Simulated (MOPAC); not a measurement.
**PM7 on WO3: a test of settings**

Aim: start from a run with usual settings and see what each changed setting does to the results.

Computed with MOPAC 23.2.5 (PM7, atoms fixed, no spin polarisation, unless a step's input says otherwise).

## (1) Starting point

Symmetry: Pm-3m, No. 221, cubic system. Conventional cell: a = 3.796 Å, b = 3.796 Å, c = 3.796 Å, α = 90.00°, β = 90.00°, γ = 90.00°. W (site symmetry m-3m) has 6 O at 1.90 Å as nearest neighbours. O (site symmetry 4/mmm) is surrounded by 2 W at 1.90 Å.

Structure file:

```cif
data_structure
_symmetry_space_group_name_H-M 'P 1'
_symmetry_Int_Tables_number 1
_cell_length_a 3.7964
_cell_length_b 3.7964
_cell_length_c 3.7964
_cell_angle_alpha 90.000
_cell_angle_beta 90.000
_cell_angle_gamma 90.000
_cell_volume 54.72
loop_
_atom_site_label
_atom_site_type_symbol
_atom_site_fract_x
_atom_site_fract_y
_atom_site_fract_z
_atom_site_occupancy
W1 W 0.00000 0.00000 0.00000 1
O1 O 0.00000 0.00000 0.50000 1
O2 O 0.00000 0.50000 0.00000 1
O3 O 0.50000 0.00000 0.00000 1
```

The structure type (database structure) is imposed and need not be the compound's stable one.

## (2) The reference run

The gap of PM6 and PM7 is a difference of Hartree-Fock-like orbital energies, with no screening; it often comes out too large, and it hangs on the parameters.

Input file run.mop:

```
PM7 1SCF GRADIENTS AUX(PRECISION=6) THREADS=1
crystal as a cluster of 3x3x3 conventional cells

W 0.000000 1 0.000000 1 0.000000 1
O 0.000000 1 0.000000 1 1.898215 1
O 0.000000 1 1.898215 1 0.000000 1
O 1.898215 1 0.000000 1 0.000000 1
W 0.000000 1 0.000000 1 3.796430 1
O 0.000000 1 0.000000 1 5.694645 1
O 0.000000 1 1.898215 1 3.796430 1
O 1.898215 1 0.000000 1 3.796430 1
W 0.000000 1 0.000000 1 7.592860 1
O 0.000000 1 0.000000 1 9.491076 1
O 0.000000 1 1.898215 1 7.592860 1
O 1.898215 1 0.000000 1 7.592860 1
W 0.000000 1 3.796430 1 0.000000 1
O 0.000000 1 3.796430 1 1.898215 1
O 0.000000 1 5.694645 1 0.000000 1
O 1.898215 1 3.796430 1 0.000000 1
W 0.000000 1 3.796430 1 3.796430 1
O 0.000000 1 3.796430 1 5.694645 1
O 0.000000 1 5.694645 1 3.796430 1
O 1.898215 1 3.796430 1 3.796430 1
W 0.000000 1 3.796430 1 7.592860 1
O 0.000000 1 3.796430 1 9.491076 1
O 0.000000 1 5.694645 1 7.592860 1
O 1.898215 1 3.796430 1 7.592860 1
W 0.000000 1 7.592860 1 0.000000 1
O 0.000000 1 7.592860 1 1.898215 1
O 0.000000 1 9.491076 1 0.000000 1
O 1.898215 1 7.592860 1 0.000000 1
W 0.000000 1 7.592860 1 3.796430 1
O 0.000000 1 7.592860 1 5.694645 1
O 0.000000 1 9.491076 1 3.796430 1
O 1.898215 1 7.592860 1 3.796430 1
W 0.000000 1 7.592860 1 7.592860 1
O 0.000000 1 7.592860 1 9.491076 1
O 0.000000 1 9.491076 1 7.592860 1
O 1.898215 1 7.592860 1 7.592860 1
W 3.796430 1 0.000000 1 0.000000 1
O 3.796430 1 0.000000 1 1.898215 1
O 3.796430 1 1.898215 1 0.000000 1
O 5.694645 1 0.000000 1 0.000000 1
W 3.796430 1 0.000000 1 3.796430 1
O 3.796430 1 0.000000 1 5.694645 1
O 3.796430 1 1.898215 1 3.796430 1
O 5.694645 1 0.000000 1 3.796430 1
W 3.796430 1 0.000000 1 7.592860 1
O 3.796430 1 0.000000 1 9.491076 1
O 3.796430 1 1.898215 1 7.592860 1
O 5.694645 1 0.000000 1 7.592860 1
W 3.796430 1 3.796430 1 0.000000 1
O 3.796430 1 3.796430 1 1.898215 1
O 3.796430 1 5.694645 1 0.000000 1
O 5.694645 1 3.796430 1 0.000000 1
W 3.796430 1 3.796430 1 3.796430 1
O 3.796430 1 3.796430 1 5.694645 1
O 3.796430 1 5.694645 1 3.796430 1
O 5.694645 1 3.796430 1 3.796430 1
W 3.796430 1 3.796430 1 7.592860 1
O 3.796430 1 3.796430 1 9.491076 1
O 3.796430 1 5.694645 1 7.592860 1
O 5.694645 1 3.796430 1 7.592860 1
W 3.796430 1 7.592860 1 0.000000 1
O 3.796430 1 7.592860 1 1.898215 1
O 3.796430 1 9.491076 1 0.000000 1
O 5.694645 1 7.592860 1 0.000000 1
W 3.796430 1 7.592860 1 3.796430 1
O 3.796430 1 7.592860 1 5.694645 1
O 3.796430 1 9.491076 1 3.796430 1
O 5.694645 1 7.592860 1 3.796430 1
W 3.796430 1 7.592860 1 7.592860 1
O 3.796430 1 7.592860 1 9.491076 1
O 3.796430 1 9.491076 1 7.592860 1
O 5.694645 1 7.592860 1 7.592860 1
W 7.592860 1 0.000000 1 0.000000 1
O 7.592860 1 0.000000 1 1.898215 1
O 7.592860 1 1.898215 1 0.000000 1
O 9.491076 1 0.000000 1 0.000000 1
W 7.592860 1 0.000000 1 3.796430 1
O 7.592860 1 0.000000 1 5.694645 1
O 7.592860 1 1.898215 1 3.796430 1
O 9.491076 1 0.000000 1 3.796430 1
W 7.592860 1 0.000000 1 7.592860 1
O 7.592860 1 0.000000 1 9.491076 1
O 7.592860 1 1.898215 1 7.592860 1
O 9.491076 1 0.000000 1 7.592860 1
W 7.592860 1 3.796430 1 0.000000 1
O 7.592860 1 3.796430 1 1.898215 1
O 7.592860 1 5.694645 1 0.000000 1
O 9.491076 1 3.796430 1 0.000000 1
W 7.592860 1 3.796430 1 3.796430 1
O 7.592860 1 3.796430 1 5.694645 1
O 7.592860 1 5.694645 1 3.796430 1
O 9.491076 1 3.796430 1 3.796430 1
W 7.592860 1 3.796430 1 7.592860 1
O 7.592860 1 3.796430 1 9.491076 1
O 7.592860 1 5.694645 1 7.592860 1
O 9.491076 1 3.796430 1 7.592860 1
W 7.592860 1 7.592860 1 0.000000 1
O 7.592860 1 7.592860 1 1.898215 1
O 7.592860 1 9.491076 1 0.000000 1
O 9.491076 1 7.592860 1 0.000000 1
W 7.592860 1 7.592860 1 3.796430 1
O 7.592860 1 7.592860 1 5.694645 1
O 7.592860 1 9.491076 1 3.796430 1
O 9.491076 1 7.592860 1 3.796430 1
W 7.592860 1 7.592860 1 7.592860 1
O 7.592860 1 7.592860 1 9.491076 1
O 7.592860 1 9.491076 1 7.592860 1
O 9.491076 1 7.592860 1 7.592860 1
Tv 11.389291 1 0.000000 1 0.000000 1
Tv 0.000000 1 11.389291 1 0.000000 1
Tv 0.000000 1 0.000000 1 11.389291 1
```

The run is started by

```console
$ mopac run.mop
```

Output, cut to the lines that bear on the results:

```text
[...]
           Empirical Formula: O81 W27  =   108 atoms
[...]
     SCF FIELD WAS ACHIEVED
[...]
                                                       MOPAC v23.2.5 Linux
          FINAL HEAT OF FORMATION =      -5550.72762 KCAL/MOL =  -23224.24437 KJ/MOL
          H.o.F. per unit cell    =       -205.58250 KCAL, for 27 unit cells, unit cell = O3 W1
          GRADIENT NORM           =        801.92508          =       77.16528 PER ATOM
          IONIZATION POTENTIAL    =         12.518015 EV
          HOMO LUMO ENERGIES (EV) =        -12.518 -1.731
          NO. OF FILLED LEVELS    =        324
          MOLECULAR WEIGHT        =       6259.9014         POINT GROUP:  C3v
          VOLUME OF UNIT CELL     =       1477.373 CUBIC ANGSTROMS
          DENSITY                 =          7.036 GRAMS/CC
                              A   =         11.389 ANGSTROMS
                              B   =         11.389 ANGSTROMS
                              C   =         11.389 ANGSTROMS
[...]
                             CARTESIAN COORDINATES
   1    W        0.000000000     0.000000000     0.000000000
   2    O        0.000000000     0.000000000     1.898215000
   3    O        0.000000000     1.898215000     0.000000000
   4    O        1.898215000     0.000000000     0.000000000
   5    W        0.000000000     0.000000000     3.796430000
   6    O        0.000000000     0.000000000     5.694645000
   7    O        0.000000000     1.898215000     3.796430000
   8    O        1.898215000     0.000000000     3.796430000
   9    W        0.000000000     0.000000000     7.592860000
  10    O        0.000000000     0.000000000     9.491076000
  11    O        0.000000000     1.898215000     7.592860000
  12    O        1.898215000     0.000000000     7.592860000
  13    W        0.000000000     3.796430000     0.000000000
[...]
              NET ATOMIC CHARGES AND DIPOLE CONTRIBUTIONS
  ATOM NO.   TYPE          CHARGE      No. of ELECS.   s-Pop       p-Pop       d-Pop
    1          W           2.057444        3.9426     0.57959     1.28414     2.07883
    2          O          -0.685758        6.6858     1.63529     5.05046
    3          O          -0.685758        6.6858     1.63529     5.05046
    4          O          -0.685757        6.6858     1.63529     5.05046
    5          W           2.057393        3.9426     0.57960     1.28414     2.07887
    6          O          -0.685816        6.6858     1.63527     5.05054
    7          O          -0.685749        6.6857     1.63529     5.05046
    8          O          -0.685751        6.6858     1.63529     5.05046
    9          W           2.057496        3.9425     0.57957     1.28415     2.07879
   10          O          -0.685882        6.6859     1.63526     5.05062
   11          O          -0.685757        6.6858     1.63529     5.05046
   12          O          -0.685748        6.6857     1.63530     5.05045
[...]
 * JOB ENDED NORMALLY *
[...]
```

Run time: 23 s. Hardware: 1 thread of Arm Neoverse V2, shared host; peak memory 0.07 GiB.

Gap 10.79 eV. The 108 atoms of the cluster fold only a few k-points onto the zone centre, so gap and energy may not be converged in the cluster's size.

## (3) Change: method = MNDO

Changes to run.mop since step 2:

```diff
@@ -1,2 +1,2 @@
-PM7 1SCF GRADIENTS AUX(PRECISION=6) THREADS=1
+MNDO 1SCF GRADIENTS AUX(PRECISION=6) THREADS=1
 crystal as a cluster of 3x3x3 conventional cells
```

The run is started by

```console
$ mopac run.mop
```

Output:

```text
[... start of the log left out ...]
   100         O          9.4911      7.5929      0.0000
   101         W          7.5929      7.5929      3.7964
   102         O          7.5929      7.5929      5.6946
   103         O          7.5929      9.4911      3.7964
   104         O          9.4911      7.5929      3.7964
   105         W          7.5929      7.5929      7.5929
   106         O          7.5929      7.5929      9.4911
   107         O          7.5929      9.4911      7.5929
   108         O          9.4911      7.5929      7.5929

  O: (MNDO): M.J.S. DEWAR, W. THIEL, J. AM. CHEM. SOC., 99, 4899, (1977)
 DATA ARE NOT AVAILABLE FOR ELEMENT NO. 74

          SOME ELEMENTS HAVE BEEN SPECIFIED FOR WHICH
          NO PARAMETERS ARE AVAILABLE.  CALCULATION STOPPED.

          Parameters for some elements are missing

           Empirical Formula: O81 W27  =   108 atoms

 ******************************************************************************
 *                                                                            *
 *     Error and normal termination messages reported in this calculation     *
 *                                                                            *
 * Parameters for some elements are missing                                   *
 * JOB ENDED NORMALLY                                                         *
 *                                                                            *
 ******************************************************************************

 TOTAL JOB TIME:             0.01 SECONDS

 == MOPAC DONE ==
```

Wall time 0.04 s (1 thread of Arm Neoverse V2, shared host); peak memory 0.012 GiB.

The program refused the job: «Parameters for some elements are missing».

## (4) Change: method = PM3

Changes to run.mop since step 3:

```diff
@@ -1,2 +1,2 @@
-MNDO 1SCF GRADIENTS AUX(PRECISION=6) THREADS=1
+PM3 1SCF GRADIENTS AUX(PRECISION=6) THREADS=1
 crystal as a cluster of 3x3x3 conventional cells
```

The run is started by

```console
$ mopac run.mop
```

Output:

```text
[... start of the log left out ...]
   100         O          9.4911      7.5929      0.0000
   101         W          7.5929      7.5929      3.7964
   102         O          7.5929      7.5929      5.6946
   103         O          7.5929      9.4911      3.7964
   104         O          9.4911      7.5929      3.7964
   105         W          7.5929      7.5929      7.5929
   106         O          7.5929      7.5929      9.4911
   107         O          7.5929      9.4911      7.5929
   108         O          9.4911      7.5929      7.5929

  O: (PM3): J. J. P. STEWART, J. COMP. CHEM. 10, 209 (1989).
 DATA ARE NOT AVAILABLE FOR ELEMENT NO. 74

          SOME ELEMENTS HAVE BEEN SPECIFIED FOR WHICH
          NO PARAMETERS ARE AVAILABLE.  CALCULATION STOPPED.

          Parameters for some elements are missing

           Empirical Formula: O81 W27  =   108 atoms

 ******************************************************************************
 *                                                                            *
 *     Error and normal termination messages reported in this calculation     *
 *                                                                            *
 * Parameters for some elements are missing                                   *
 * JOB ENDED NORMALLY                                                         *
 *                                                                            *
 ******************************************************************************

 TOTAL JOB TIME:             0.01 SECONDS

 == MOPAC DONE ==
```

Wall time 0.04 s (1 thread of Arm Neoverse V2, shared host); peak memory 0.012 GiB.

The program refused the job: «Parameters for some elements are missing».

## (5) Change: method = RM1

Changes to run.mop since step 4:

```diff
@@ -1,2 +1,2 @@
-PM3 1SCF GRADIENTS AUX(PRECISION=6) THREADS=1
+RM1 1SCF GRADIENTS AUX(PRECISION=6) THREADS=1
 crystal as a cluster of 3x3x3 conventional cells
```

The run is started by

```console
$ mopac run.mop
```

Output:

```text
[... start of the log left out ...]
   100         O          9.4911      7.5929      0.0000
   101         W          7.5929      7.5929      3.7964
   102         O          7.5929      7.5929      5.6946
   103         O          7.5929      9.4911      3.7964
   104         O          9.4911      7.5929      3.7964
   105         W          7.5929      7.5929      7.5929
   106         O          7.5929      7.5929      9.4911
   107         O          7.5929      9.4911      7.5929
   108         O          9.4911      7.5929      7.5929

  O: (RM1): G.B. ROCHA, R.O. FREIRE, A.M.SIMAS, J.J.P. STEWART, J. COMP. CHEM. 27, 1101 (2006)
 DATA ARE NOT AVAILABLE FOR ELEMENT NO. 74

          SOME ELEMENTS HAVE BEEN SPECIFIED FOR WHICH
          NO PARAMETERS ARE AVAILABLE.  CALCULATION STOPPED.

          Parameters for some elements are missing

           Empirical Formula: O81 W27  =   108 atoms

 ******************************************************************************
 *                                                                            *
 *     Error and normal termination messages reported in this calculation     *
 *                                                                            *
 * Parameters for some elements are missing                                   *
 * JOB ENDED NORMALLY                                                         *
 *                                                                            *
 ******************************************************************************

 TOTAL JOB TIME:             0.01 SECONDS

 == MOPAC DONE ==
```

It took 0.04 s on 1 thread of Arm Neoverse V2, shared host; peak memory 0.012 GiB.

The program refused the job: «Parameters for some elements are missing».

## (6) Change: method = MNDOD

Changes to run.mop since step 5:

```diff
@@ -1,2 +1,2 @@
-RM1 1SCF GRADIENTS AUX(PRECISION=6) THREADS=1
+MNDOD 1SCF GRADIENTS AUX(PRECISION=6) THREADS=1
 crystal as a cluster of 3x3x3 conventional cells
```

The run is started by

```console
$ mopac run.mop
```

Output:

```text
[... start of the log left out ...]
   100         O          9.4911      7.5929      0.0000
   101         W          7.5929      7.5929      3.7964
   102         O          7.5929      7.5929      5.6946
   103         O          7.5929      9.4911      3.7964
   104         O          9.4911      7.5929      3.7964
   105         W          7.5929      7.5929      7.5929
   106         O          7.5929      7.5929      9.4911
   107         O          7.5929      9.4911      7.5929
   108         O          9.4911      7.5929      7.5929

  O: (MNDO): M.J.S. DEWAR, W. THIEL, J. AM. CHEM. SOC., 99, 4899, (1977)
 DATA ARE NOT AVAILABLE FOR ELEMENT NO. 74

          SOME ELEMENTS HAVE BEEN SPECIFIED FOR WHICH
          NO PARAMETERS ARE AVAILABLE.  CALCULATION STOPPED.

          Parameters for some elements are missing

           Empirical Formula: O81 W27  =   108 atoms

 ******************************************************************************
 *                                                                            *
 *     Error and normal termination messages reported in this calculation     *
 *                                                                            *
 * Parameters for some elements are missing                                   *
 * JOB ENDED NORMALLY                                                         *
 *                                                                            *
 ******************************************************************************

 TOTAL JOB TIME:             0.01 SECONDS

 == MOPAC DONE ==
```

Wall time 0.05 s (1 thread of Arm Neoverse V2, shared host); peak memory 0.012 GiB.

The program refused the job: «Parameters for some elements are missing».

## (7) Change: ITRY = 3

Changes to run.mop since step 6:

```diff
@@ -1,2 +1,2 @@
-MNDOD 1SCF GRADIENTS AUX(PRECISION=6) THREADS=1
+PM7 1SCF ITRY=3 GRADIENTS AUX(PRECISION=6) THREADS=1
 crystal as a cluster of 3x3x3 conventional cells
```

The run is started by

```console
$ mopac run.mop
```

Output:

```text
[... start of the log left out ...]
    98       O          7.59286000  *   7.59286000  *   1.89821500  *
    99       O          7.59286000  *   9.49107600  *   0.00000000  *
   100       O          9.49107600  *   7.59286000  *   0.00000000  *
   101       W          7.59286000  *   7.59286000  *   3.79643000  *
   102       O          7.59286000  *   7.59286000  *   5.69464500  *
   103       O          7.59286000  *   9.49107600  *   3.79643000  *
   104       O          9.49107600  *   7.59286000  *   3.79643000  *
   105       W          7.59286000  *   7.59286000  *   7.59286000  *
   106       O          7.59286000  *   7.59286000  *   9.49107600  *
   107       O          7.59286000  *   9.49107600  *   7.59286000  *
   108       O          9.49107600  *   7.59286000  *   7.59286000  *
   109      Tv         11.38929100  *   0.00000000  *   0.00000000  *
   110      Tv          0.00000000  *  11.38929100  *   0.00000000  *
   111      Tv          0.00000000  *   0.00000000  *  11.38929100  *

          THE SCF CALCULATION FAILED.

          UNABLE TO ACHIEVE SELF-CONSISTENCE

 ******************************************************************************
 *                                                                            *
 *     Error and normal termination messages reported in this calculation     *
 *                                                                            *
 * THE SCF CALCULATION FAILED.                                                *
 * UNABLE TO ACHIEVE SELF-CONSISTENCE                                         *
 * JOB ENDED NORMALLY                                                         *
 *                                                                            *
 ******************************************************************************

 TOTAL JOB TIME:             1.59 SECONDS

 == MOPAC DONE ==
```

Run time: 1.8 s. Hardware: 1 thread of Arm Neoverse V2, shared host; peak memory 0.07 GiB.

The run did not converge: «UNABLE TO ACHIEVE SELF-CONSISTENCE».

## (8) Change: cluster = 1x1x1

Input file run.mop:

```
PM7 1SCF GRADIENTS AUX(PRECISION=6) THREADS=1
crystal as a cluster of 1x1x1 conventional cells

W 0.000000 1 0.000000 1 0.000000 1
O 0.000000 1 0.000000 1 1.898215 1
O 0.000000 1 1.898215 1 0.000000 1
O 1.898215 1 0.000000 1 0.000000 1
Tv 3.796430 1 0.000000 1 0.000000 1
Tv 0.000000 1 3.796430 1 0.000000 1
Tv 0.000000 1 0.000000 1 3.796430 1
```

The run is started by

```console
$ mopac run.mop
```

Output:

```text
[... start of the log left out ...]
     3         O          0.0000      1.8982      0.0000
     4         O          1.8982      0.0000      0.0000

 General Reference for PM7:
 "Optimization of Parameters for Semiempirical Methods VI: More Modifications to the
 NDDO Approximations and Re-optimization of Parameters", J. J. P. Stewart, J. Mol. Mod., 1:32, 19 (2013)

           Empirical Formula: O3 W  =     4 atoms

          Translation vector length 1:    3.796 Angstroms
          Translation vector length 2:    3.796 Angstroms
          Translation vector length 3:    3.796 Angstroms

          Distance between faces 2 and 3 is unreasonably small: 3.796 Angstroms, min: 4.000
          Distance between faces 1 and 3 is unreasonably small: 3.796 Angstroms, min: 4.000
          Distance between faces 1 and 2 is unreasonably small: 3.796 Angstroms, min: 4.000

          One or more translation vectors are unreasonably small
          To over-ride this safety check, add keyword 'GEO-OK'

 ******************************************************************************
 *                                                                            *
 *     Error and normal termination messages reported in this calculation     *
 *                                                                            *
 * One or more translation vectors are unreasonably small                     *
 * JOB ENDED NORMALLY                                                         *
 *                                                                            *
 ******************************************************************************

 TOTAL JOB TIME:             0.01 SECONDS

 == MOPAC DONE ==
```

It took 0.04 s on 1 thread of Arm Neoverse V2, shared host; peak memory 0.012 GiB.

The program refused the job.

## (9) What moved

| change | ends | gap (eV) | energy (meV/atom) | pressure (GPa) | time |
| --- | --- | --- | --- | --- | --- |
| none | converged | 10.79 | 0 | – | 23 s |
| method = MNDO | refused | – | – | – | 0.04 s |
| method = PM3 | refused | – | – | – | 0.04 s |
| method = RM1 | refused | – | – | – | 0.04 s |
| method = MNDOD | refused | – | – | – | 0.05 s |
| ITRY = 3 | not converged | – | – | – | 1.8 s |
| cluster = 1x1x1 | refused | – | – | – | 0.04 s |

The first row holds values, the others changes from it. Keys are the program's: temperature in eV (tblite) or K (CP2K), cutoffs in Ry, CUTOFP in Å. 6 of the 6 changes gave no result. The changed runs test settings; they are no properties of the crystal.
